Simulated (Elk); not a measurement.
Na: Fourier components of the all-electron density

```xyz
2
Lattice="3.6888 0.0000 0.0000 -1.8444 3.1946 0.0000 0.0000 0.0000 6.2692" Properties=species:S:1:pos:R:3 pbc="T T T"
Na    0.0000    2.1297    1.5673
Na    1.8444    1.0649    4.7019
```

Atom numbers follow the list: Na1, Na2.

Conventional cell: a = 3.689 Å, b = 3.689 Å, c = 6.269 Å, α = 90.00°, β = 90.00°, γ = 120.00°. Around Na (atom 1) lie 12 Na at 3.69 to 3.79 Å.

Structure from Materials Project entry mp-10172 (possibly hypothetical), not relaxed further.

Theory: DFT, PBE, all-electron APW+lo, Dirac cores, scalar-relativistic bands (Elk 11.2.3 with local patches).

Numerical set-up: a Γ-centred 10×10×6 k mesh, Fermi–Dirac smearing of 0.0816 eV, R·Kmax = 8 on the mean sphere radius, lmax = 10, no spin polarisation; Elk's stock basis has no local orbital for empty d or f shells, so empty levels can lie too high; no run of a second program bears this one out, and levels, gaps and moments can depend on Elk's basis and start.

|F| is in electrons for the cell listed above (2 atoms), for atoms at rest (no thermal factor, no anomalous dispersion); h k l refer to that cell's reciprocal vectors, one member of each set of equal d and |F|.

**Question.** Which of the first 12 sets of reflections (by falling d) are absent or weaker than 0.005 e?

**Answer.** 0 0 1, 0 0 3, 1 1 -1.

**Question.** List the first reflections with d and |F|.

**Answer.** 
```tsv
h k l	count	d (Å)	sin θ/λ (1/Å)	F modulus (e)
0 0 1	2	6.2692	0.080	0.00
0 1 0	6	3.1946	0.157	8.88
0 0 2	2	3.1346	0.160	17.68
0 1 -1	12	2.8463	0.176	14.94
0 1 -2	12	2.2374	0.223	7.97
0 0 3	2	2.0897	0.239	0.00
1 -2 0	6	1.8444	0.271	14.56
1 1 -1	12	1.7694	0.283	0.00
1 -1 3	12	1.7488	0.286	12.23
2 0 0	6	1.5973	0.313	6.66
2 -1 -2	12	1.5896	0.315	13.28
0 0 4	2	1.5673	0.319	13.15
```

**Question.** What is F(000)?

**Answer.** The number of electrons in the cell, 22.

Run time: the Elk run behind this (2 atoms in its input) took 52 s of wall time on one thread (processor not recorded).
